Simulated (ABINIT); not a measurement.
# PbSe (Clausthalite) (Fm-3m) in ABINIT: a series of runs, part 2 of 2

ABINIT 10.8.3 (patched build). Earlier steps stand in the parts before.

## (3) Equation of state, LDA-VWN

File run.abi:

```
# Datasets: one volume each
ndtset 7
getwfk -1
scalecart1 3*0.9795861087
scalecart2 3*0.9864848297
scalecart3 3*0.9932883884
scalecart4 3*1.0000000000
scalecart5 3*1.0066227096
scalecart6 3*1.0131594038
scalecart7 3*1.0196128224

# Pseudopotentials
pp_dirpath "./"
pseudos "Pb.LDA_PW-JTH.xml, Se.LDA_PW-JTH.xml"

# Structure
acell 8.1795146323 8.1795146323 8.1795146323
rprim
     0.0000000000     0.7071067812     0.7071067812
     0.7071067812     0.0000000000     0.7071067812
     0.7071067812     0.7071067812     0.0000000000
ntypat 2
znucl 82 34
natom 2
typat 1 2
xred
     0.0000000000     0.0000000000     0.0000000000
     0.5000000000     0.5000000000     0.5000000000

# Plane-wave basis
ecut 17.0
pawecutdg 34.0

# k points
kptopt 1
ngkpt 8 8 8
nshiftk 1
shiftk 0.0 0.0 0.0

# Exchange and correlation
ixc -1007

# Bands and occupations
nband 14
occopt 3
tsmear 0.00183747

# SCF cycle
nstep 100
tolvrs 1.0e-9

# Output
iomode 3
prtwf 1
prtden 0
prteig 0
prtebands 0
enunit 1
```

Potentials or basis: JTH PAW LDA v2.0.

Command:

```sh
$ abinit run.abi > log 2>&1
```

run.abo:

```text
.Version 10.8.3 of ABINIT
 DATASET    1 : space group Fm -3 m (#225); Bravais cF (face-center cubic)
================================================================================
 Values of the parameters that define the memory need for DATASET  1.
     intxc =       0    ionmov =       0      iscf =      17    lmnmax =      18
     lnmax =       6     mgfft =      30  mpssoang =       3    mqgrid =    3001
     natom =       2  nloc_mem =       2    nspden =       1   nspinor =       1
    nsppol =       1      nsym =      48    n1xccc =       1    ntypat =       2
    occopt =       3   xclevel =       1
       mpw =        1243          nfft =       27000          nkpt =          29
 PAW method is used; the additional fine FFT grid is defined by:
   mgfftf=        45    nfftf =     91125
================================================================================
================================================================================
[... 71 lines left out ...]
 DATASET    7 : space group Fm -3 m (#225); Bravais cF (face-center cubic)
================================================================================
 Values of the parameters that define the memory need for DATASET  7.
     intxc =       0    ionmov =       0      iscf =      17    lmnmax =      18
     lnmax =       6     mgfft =      32  mpssoang =       3    mqgrid =    3001
     natom =       2  nloc_mem =       2    nspden =       1   nspinor =       1
    nsppol =       1      nsym =      48    n1xccc =       1    ntypat =       2
    occopt =       3   xclevel =       1
       mpw =        1387          nfft =       32768          nkpt =          29
 PAW method is used; the additional fine FFT grid is defined by:
   mgfftf=        45    nfftf =     91125
================================================================================
================================================================================

--------------------------------------------------------------------------------
------------- Echo of variables that govern the present computation ------------
--------------------------------------------------------------------------------
 -outvars: echo values of preprocessed input variables --------
            acell      8.1795146323E+00  8.1795146323E+00  8.1795146323E+00 Bohr
              amu      2.07200000E+02  7.89600000E+01
             ecut      1.70000000E+01 Hartree
[... 150 lines left out ...]

   1.05530777E+03                                ecore*ucvol(ha*bohr**3)
--------------------------------------------------------------------------------

================================================================================

--- !BeginCycle
iteration_state: {dtset: 1, }
solver: {iscf: 17, nstep: 100, nline: 4, wfoptalg: 10, }
tolerances: {tolvrs: 1.00E-09, }
...
[... 1194 lines left out ...]
-Cartesian components of stress tensor (GPa)         [Pressure= -5.6676E+00 GPa]
- sigma(1 1)=  5.66764900E+00  sigma(3 2)=  0.00000000E+00
- sigma(2 2)=  5.66764900E+00  sigma(3 1)=  0.00000000E+00
- sigma(3 3)=  5.66764900E+00  sigma(2 1)=  0.00000000E+00

== END DATASET(S) ==============================================================
================================================================================

 -outvars: echo values of variables after computation  --------
            acell      8.1795146323E+00  8.1795146323E+00  8.1795146323E+00 Bohr
           etotal1    -7.1112945664E+01
           etotal2    -7.1113098706E+01
           etotal3    -7.1112964739E+01
           etotal4    -7.1112515293E+01
           etotal5    -7.1111826120E+01
           etotal6    -7.1110920127E+01
           etotal7    -7.1109802803E+01
            fcart1    -0.0000000000E+00 -0.0000000000E+00 -0.0000000000E+00
                      -0.0000000000E+00 -0.0000000000E+00 -0.0000000000E+00
            fcart2    -0.0000000000E+00 -0.0000000000E+00 -0.0000000000E+00
                      -0.0000000000E+00 -0.0000000000E+00 -0.0000000000E+00
            fcart3    -0.0000000000E+00 -0.0000000000E+00 -0.0000000000E+00
                      -0.0000000000E+00 -0.0000000000E+00 -0.0000000000E+00
            fcart4    -0.0000000000E+00 -0.0000000000E+00 -0.0000000000E+00
                      -0.0000000000E+00 -0.0000000000E+00 -0.0000000000E+00
            fcart5    -0.0000000000E+00 -0.0000000000E+00 -0.0000000000E+00
                      -0.0000000000E+00 -0.0000000000E+00 -0.0000000000E+00
[... 38 lines left out ...]
                       0.0000000000E+00  0.0000000000E+00  0.0000000000E+00
           xangst1     0.0000000000E+00  0.0000000000E+00  0.0000000000E+00
                       2.9981702216E+00  2.9981702216E+00  2.9981702216E+00
           xangst2     0.0000000000E+00  0.0000000000E+00  0.0000000000E+00
                       3.0192847920E+00  3.0192847920E+00  3.0192847920E+00
           xangst3     0.0000000000E+00  0.0000000000E+00  0.0000000000E+00
                       3.0401081039E+00  3.0401081039E+00  3.0401081039E+00
           xangst4     0.0000000000E+00  0.0000000000E+00  0.0000000000E+00
                       3.0606499980E+00  3.0606499980E+00  3.0606499980E+00
           xangst5     0.0000000000E+00  0.0000000000E+00  0.0000000000E+00
                       3.0809197941E+00  3.0809197941E+00  3.0809197941E+00
           xangst6     0.0000000000E+00  0.0000000000E+00  0.0000000000E+00
                       3.1009263272E+00  3.1009263272E+00  3.1009263272E+00
           xangst7     0.0000000000E+00  0.0000000000E+00  0.0000000000E+00
                       3.1206779828E+00  3.1206779828E+00  3.1206779828E+00
             xred      0.0000000000E+00  0.0000000000E+00  0.0000000000E+00
                       5.0000000000E-01  5.0000000000E-01  5.0000000000E-01
 Calculation completed.
```

Hardware: 1 thread of AMD EPYC 9R14 (Zen 4), shared host.

Results:

| Item | Value |
| --- | --- |
| Equilibrium volume | 27.52 Å³/atom |
| Bulk modulus | 58 GPa |
| Pressure derivative of the bulk modulus | 4.5 (rough: it moves with the points fitted) |

Energy against volume, from the lowest point:
```
volume (Å³/atom)  energy (meV/atom)
          26.951               2.08
          27.524               0.00
          28.097               1.82
          28.671               7.94
          29.244              17.31
          29.818              29.64
          30.391              44.84
```

Caveat: the cutoff is too short for stress, so the log's stress isn't used; pressures at fixed basis lie under the slope of the energies.

## (4) Band structure, r2SCAN

File run.abi:

```
ndtset 2

pp_dirpath "./"
pseudos "Pb.GGA_PBE-JTH_sp.xml, Se.GGA_PBE-JTH.xml"

acell 8.1795146323 8.1795146323 8.1795146323
rprim
     0.0000000000     0.7071067812     0.7071067812
     0.7071067812     0.0000000000     0.7071067812
     0.7071067812     0.7071067812     0.0000000000
ntypat 2
znucl 82 34
natom 2
typat 1 2
xred
     0.0000000000     0.0000000000     0.0000000000
     0.5000000000     0.5000000000     0.5000000000

ecut 18.0
pawecutdg 36.0

ixc -497498
usekden 1
pawxcdev 0

occopt 3
tsmear 0.05 eV

nstep 100

iomode 3
prtwf 0
prteig 0
prtebands 0
enunit 2
prtden1 1
prtkden1 1
prtvha1 1
prtvclmb1 1
prtpot1 1

kptopt1 1
ngkpt1 8 8 8
nshiftk1 1
shiftk1 0.0 0.0 0.0
nband1 9
tolvrs1 1.0e-7

iscf2 -2
getden2 1
getkden2 1
nband2 13
nbdbuf2 2
tolwfr2 1.0e-12
kptopt2 -9
ndivsm2 8
prteig2 1
kptbounds2
     0.0000000000     0.0000000000     0.0000000000
     0.5000000000     0.0000000000     0.5000000000
     0.5000000000     0.2500000000     0.7500000000
     0.3750000000     0.3750000000     0.7500000000
     0.0000000000     0.0000000000     0.0000000000
     0.5000000000     0.5000000000     0.5000000000
     0.6250000000     0.2500000000     0.6250000000
     0.5000000000     0.2500000000     0.7500000000
     0.5000000000     0.5000000000     0.5000000000
     0.3750000000     0.3750000000     0.7500000000
```

Potentials or basis: JTH PAW PBE v2.0 sp.

Command:

```sh
$ abinit run.abi > log 2>&1
```

Hardware: 1 thread of AMD EPYC 9R14 (Zen 4), shared host.

The run converged. Its results:

| Item | Value |
| --- | --- |
| Free energy | 1381.0367 eV |
| Pressure | 1.5 GPa |
| Band gap on the k mesh | 0.60 eV, direct |
| Band gap along the path | 0.60 eV, direct |
| Valence electrons inside the program's atomic spheres | Pb 2.51; Se 3.94 |

Levels at the corners of the path, in eV from the valence-band top:
```
point  band 2  band 3  band 4  band 5  band 6  band 7  band 8  band 9
    Γ   -6.37   -1.96   -1.96   -1.96    5.07    5.07    5.07    6.66
    X   -7.58   -5.14   -3.35   -3.35    3.99    6.03    6.03    6.53
    W   -8.26   -4.37   -4.37   -0.86    2.17    5.36    5.36    7.89
    K   -8.28   -4.73   -2.84   -2.46    3.73    4.29    5.89    6.12
    Γ   -6.37   -1.96   -1.96   -1.96    5.07    5.07    5.07    6.66
    L   -9.09   -1.60   -1.60    0.00    0.60    1.92    1.92    8.48
    U   -8.28   -4.73   -2.84   -2.46    3.73    4.29    5.89    6.12
    W   -8.26   -4.37   -4.37   -0.86    2.17    5.36    5.36    7.89
    L   -9.09   -1.60   -1.60    0.00    0.60    1.92    1.92    8.48
    K   -8.28   -4.73   -2.84   -2.46    3.73    4.29    5.89    6.12
```

Caveat: totals of a meta-GGA on PAW files have another zero than those of a GGA; the PAW data sets were made with another functional, which shifts forces and pressure a little; spin-orbit coupling is left out, which as a rule narrows the gap of such compounds by several tenths of an eV; this set keeps more shells in the core, which shifts pressures and gaps.

## (5) Equation of state, HCTH407

File run.abi:

```
# Datasets: one volume each
ndtset 7
getwfk -1
scalecart1 3*0.9795861087
scalecart2 3*0.9864848297
scalecart3 3*0.9932883884
scalecart4 3*1.0000000000
scalecart5 3*1.0066227096
scalecart6 3*1.0131594038
scalecart7 3*1.0196128224

# Pseudopotentials
pp_dirpath "./"
pseudos "Pb.GGA_PBE-JTH.xml, Se.GGA_PBE-JTH.xml"

# Structure
acell 3*1.0 Angstrom
rprim
     0.0000000000     3.0606500000     3.0606500000
     3.0606500000     0.0000000000     3.0606500000
     3.0606500000     3.0606500000     0.0000000000
ntypat 2
znucl 82 34
natom 2
typat 1 2
xred
     0.0000000000     0.0000000000     0.0000000000
     0.5000000000     0.5000000000     0.5000000000

# Plane-wave basis
ecut 17.0
pawecutdg 34.0

# k points
kptopt 1
ngkpt 8 8 8
nshiftk 1
shiftk 0.0 0.0 0.0

# Exchange and correlation
ixc 27

# Bands and occupations
nband 14
occopt 3
tsmear 0.05 eV

# SCF cycle
nstep 100
tolvrs 1.0e-9

# Output
iomode 3
prtwf 1
prtden 0
prteig 0
prtebands 0
enunit 2
```

Potentials or basis: JTH PAW PBE v2.0.

Command:

```sh
$ abinit run.abi > log 2>&1
```

Hardware: 1 thread of AMD EPYC 9R14 (Zen 4), shared host.

The run converged. Its results:

```
Equilibrium volume : 31.95 Å³/atom (rough: see the caveat)
Bulk modulus       : 36 GPa (rough)
```

Energy against volume, from the lowest point:
```csv
volume (Å³/atom),energy (meV/atom)
26.951,110.90
27.524,81.54
28.097,56.60
28.671,37.07
29.244,20.97
29.818,8.76
30.391,0.00
```

Caveat: the cutoff is too short for stress, so the log's stress isn't used; pressures at fixed basis lie under the slope of the energies; the minimum lies near or beyond the end of the volumes run; the PAW data sets were made with another functional, which shifts forces and pressure a little.

## (6) Summary

```csv
task,level,potentials or basis,cutoff (eV),fine-grid cutoff,V0 of scaled cells (Å³/atom),B0 (GPa)
equation of state,AM05,JTH PAW PBE v2.0 sp,408,816.342 eV,28.75,52
equation of state,LDA-VWN,JTH PAW LDA v2.0,463,925.187 eV,27.52,58
band structure,r2SCAN,JTH PAW PBE v2.0 sp,490,979.61 eV,-,-
equation of state,HCTH407,JTH PAW PBE v2.0,463,925.187 eV,-,-
```

Alike in all rows: no spin polarisation; cell as given; k mesh 8 × 8 × 8; smearing fermi-dirac 0.05 eV.

Caveats: pressures at fixed basis lie under the slope of the energies (some runs); the PAW data sets were made with another functional, which shifts forces and pressure a little (some runs); this set keeps more shells in the core, which shifts pressures and gaps (some runs); totals of a meta-GGA on PAW files have another zero than those of a GGA (some runs); spin-orbit coupling is left out, which as a rule narrows the gap of such compounds by several tenths of an eV (some runs); the minimum lies near or beyond the end of the volumes run (some runs).

Absolute energies hang on the potentials; compare differences alone.

## (7) Comparison with measurements

Step 2. The cell as given is a measured one (28.67 Å³/atom); AM05 puts the equilibrium volume +0.3 % from it, thermal expansion not counted.

Step 3. The cell as given is a measured one (28.67 Å³/atom); LDA-VWN puts the equilibrium volume -4.0 % from it, thermal expansion not counted.

Step 4. Measured gap of PbSe: 0.15 eV (direct; 4.2 K; a printed reference work, monograph). This calculation gives 0.60 eV (+0.45 eV). 2 values of this kind are on record (0.15 to 0.28 eV); this one was drawn at random. Spin-orbit coupling on Pb, Se is left out. The value is that of r2SCAN, without temperature or zero-point motion.
